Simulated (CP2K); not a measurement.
The system is CrB2.

```
Cr B
1.0
     2.97000    0.00000    0.00000
    -1.48500    2.57210    0.00000
     0.00000    0.00000    3.07000
Cr B
1 2
Direct
  0.00000 0.00000 0.00000
  0.66667 0.33333 0.50000
  0.33333 0.66667 0.50000
```

Base run:

- Program: CP2K 2026.2
- Functional: TASK
- Potentials or basis: POTENTIAL_UZH Cr GTH-SCAN-q14, B GTH-SCAN-q3; TZVP-MOLOPT-SCAN-GTH basis
- Density cutoff: 9184 eV
- k mesh: 10 × 10 × 9
- Occupations: fermi-dirac, width 0.01 eV
- Spin: collinear spin, ferromagnetic start
- Starting moments: [3.0, 0.0, 0.0] μB

Its results: band gap on the k mesh none (metal or under the smearing width); net moment 2.24 μB per cell; site moments Cr +3.04; B -0.40 μB.

The run is repeated on the same cell with these changes: functional from TASK to SCAN; eps_default from 1.0E-9 to 1.0E-10. What comes out?

Band gap on the k mesh none (metal or under the smearing width); net moment 2.12 μB per cell; site moments Cr +2.65; B -0.27 μB.

Caveats: the basis of atomic orbitals isn't converged, which shifts pressures, moduli and gaps; a cell with one magnetic atom can't hold antiferromagnetic order, which such compounds often take.

Not every run made on this cell is shown here.

Wall time of the runs with 3 atoms in the input: TASK band structure, 11 min; SCAN band structure, 13 min. They ran on one thread of Arm Neoverse V2. Launch command: `OMP_NUM_THREADS=1 cp2k.psmp -i crb2_bands.inp -o crb2_bands.out`. This isn't a like-for-like benchmark. The hosts were shared with other jobs.
